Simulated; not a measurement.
The cell is P₃N₅ (C2/c) from a database of computed structures; cell and atoms were relaxed with r2SCAN. Around P lie 4 N at 1.56–1.67 Å; around P lie 4 N at 1.55–1.71 Å and 1 P at 2.56 Å; around N lie 3 P at 1.67–1.71 Å; around N lie 2 P at 1.56 Å; around N lie 2 P at 1.55 Å.

Space group C2/c (No. 15). a = 8.132 Å, b = 5.863 Å, c = 9.183 Å, α = 90.00°, β = 115.73°, γ = 90.00°

| atom | site | symmetry | x | y | z |
| --- | --- | --- | --- | --- | --- |
| P | 4e | 2 | 0.5000 | 0.0175 | 0.7500 |
| P | 8f | 1 | 0.6340 | 0.7041 | 0.0551 |
| N | 8f | 1 | 0.8552 | 0.6446 | 0.0999 |
| N | 8f | 1 | 0.6315 | 0.1388 | 0.6914 |
| N | 4a | -1 | 0.0000 | 0.0000 | 0.0000 |

4 runs of the program on this cell differ in the functional (and in the settings that go with it). Levels are in eV from each run's valence top; v1 is the last filled band, c1 the first empty one.

Run A, mean stress -1.1 GPa (compression positive):
```
point     v2     v1    c1    c2
    Γ  -0.42   0.00  6.64  6.92
    C  -1.01  -0.55  6.42  6.69
   Y₂  -0.86  -0.80  6.29  6.71
```

Run B, mean stress -0.9 GPa (compression positive):
```
point     v2     v1    c1    c2
    Γ  -0.42   0.00  5.89  6.15
    C  -1.00  -0.55  5.66  5.92
   Y₂  -0.85  -0.79  5.53  5.95
```

Run C, mean stress 0.0 GPa (compression positive):
```
point     v2     v1    c1    c2
    Γ  -0.40   0.00  4.90  5.19
    C  -1.00  -0.54  4.75  4.99
   Y₂  -0.83  -0.78  4.62  5.02
```

Run D, mean stress +5.6 GPa (compression positive):
```
point     v2     v1    c1    c2
    Γ  -0.38   0.00  4.42  4.60
    C  -0.98  -0.53  4.22  4.46
   Y₂  -0.82  -0.76  4.09  4.48
```

Question: Match the runs to PBE, r2SCAN, HSE06, PBE0.

Answer: A is PBE0, B is HSE06, C is r2SCAN, D is PBE. In order of the gap: PBE 3.67, r2SCAN 4.15, HSE06 5.06, PBE0 5.81 eV. The stress vanishes for r2SCAN, which relaxed the cell.

No spin polarisation and no zero-point or thermal motion.

The stress of a hybrid is loosely converged in these runs.

The meshes of the hybrids are coarse, so their gaps aren't converged to the digits shown.

Wall-clock times with 16 atoms in the input: PBE relaxation, 25 s; r2SCAN single point, 36 s; PBE band structure, 37 s; r2SCAN relaxation, 48 s; PBE0 single point, 2.1 min; HSE06 single point, 2.4 min. They ran on one NVIDIA H100 GPU, with 2 threads of AMD EPYC 7R13 (Zen 3). This isn't a like-for-like benchmark. The hosts were shared, and the program was a development build.
